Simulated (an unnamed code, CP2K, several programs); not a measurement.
**What each method gives for SrSn2As2 (R-3m)**

SrSn2As2 (started from an entry of an open crystallographic database), relaxed with r2SCAN in the unnamed code, was computed with several methods. The symmetry is R-3m (No. 166, trigonal); a = 4.243 Å, c = 26.924 Å in the conventional setting, 27.98 Å³ an atom. Sr is surrounded by 6 As at 3.15 Å; Sn is surrounded by 3 As at 2.80 Å; As is surrounded by 3 Sn at 2.80 Å and 3 Sr at 3.15 Å. No spin polarisation and no zero-point or thermal motion.

```
Sr Sn As
1.0
     2.12127    1.22471    8.97452
    -2.12127    1.22471    8.97452
     0.00000   -2.44943    8.97452
Sr Sn As
1 2 2
Direct
  0.79194 0.79194 0.79194
  0.00133 0.00133 0.00133
  0.58255 0.58255 0.58255
  0.38506 0.38506 0.38506
  0.19882 0.19882 0.19882
```

Gaps and times are for a single point on this cell; volume and bulk modulus come from each method's own relaxation or energy curve at fixed shape, which is too stiff where a cell has free coordinates or axes. Times are rough, from shared hosts (Arm Neoverse V1), and each method has its own mesh and cell size. A double dagger marks a value from a curve with shape and coordinates held. A star marks a curve whose lowest point is an end point. Gaps from k meshes are read at a limited set of points (mesh, symmetry points, PBE's band edges), so each method's own least gap may be somewhat smaller. Minimal bases can be far off for gaps. Curves at held shape can't give the bulk modulus of a layered or molecular crystal, so none is listed. d marks a direct gap, i an indirect one (no mark: not told apart), a dash a value that wasn't computed or didn't pass its checks.

| method | kind | gap (eV) | own volume (Å³/atom) | bulk modulus (GPa) | atoms computed | processor time |
| --- | --- | --- | --- | --- | --- | --- |
| light PBE (260 eV, its own mesh) | light plane-wave | 0.02 d | – | – | 5 | 4 s |
| PBE | semilocal | 0 | 28.70 | – | 5 | 30 s |
| PBE/SZV (CP2K) | small basis | 0.04 i | 30.75*‡ | – | 5 | – |
| r2SCAN | semilocal | 0.01 | 27.98 | – | 5 | 72 s |
| PBE/DZVP (CP2K) | small basis | 0.01 | 29.02‡ | – | 5 | – |

Volumes against r2SCAN's: PBE +2.6 %.

Runs without a result: GLLB-SC (GPAW) (single point, out of time).

With PBE and r2SCAN the bands overlap or touch, or nearly. Semilocal functionals can close a real gap, so this doesn't show a metal; small gaps of other methods may in turn close between the points read or with spin-orbit coupling, and the solid may be a semimetal.

No spin-orbit coupling is included; it can move band edges with weight on the heavy atoms by tenths of an eV.
